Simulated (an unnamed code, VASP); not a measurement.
## Cr in VASP and in the unnamed code

```
CELL_PARAMETERS angstrom
2.53010 0.00000 0.00000
-1.26505 2.19113 0.00000
0.00000 0.00000 25.32911
ATOMIC_POSITIONS crystal
Cr 0.66667 0.33333 0.29579
Cr 0.33333 0.66667 0.37837
Cr 0.00000 0.00000 0.45985
Cr 0.66667 0.33333 0.54015
Cr 0.33333 0.66667 0.62163
Cr 0.00000 0.00000 0.70421
```

Alike in both runs: functional PBEsol; k mesh 15 × 15 × 1; occupations gaussian, width 0.1 eV; no spin polarisation.

The unnamed code relaxed the structure, and its values are those at the end. VASP's run is a single point on that final structure, the one shown.

|  | VASP | unnamed code |
| --- | --- | --- |
| version | VASP 6.6.1 | unnamed code |
| potentials or method | VASP PAW PBE potentials, release 64 (Cr_pv) | scalar-relativistic, plane waves, PAW |
| plane-wave cutoff (eV) | 520 | 420 |
| valence electrons in the cell | 72 | 84 |

|  | VASP | unnamed code | unnamed code less VASP |
| --- | --- | --- | --- |
| gap on the k mesh at the Fermi level (eV) | none | none | - |
| rms of the force components (eV/Å) | 0.008 | 0.003 | -0.0046 |

A gap of «none» marks a metal or a gap that the smearing closes. With one functional, cell and mesh, what is left measures potentials, basis and numerics. The two sets of potentials don't hold the same shells in valence.

Caveats: the PAW data sets were made with another functional, which shifts forces and pressure a little (VASP); the run has no spin polarisation. Spin polarisation is off, so any magnetic state and its effect on volume and gap are missing.
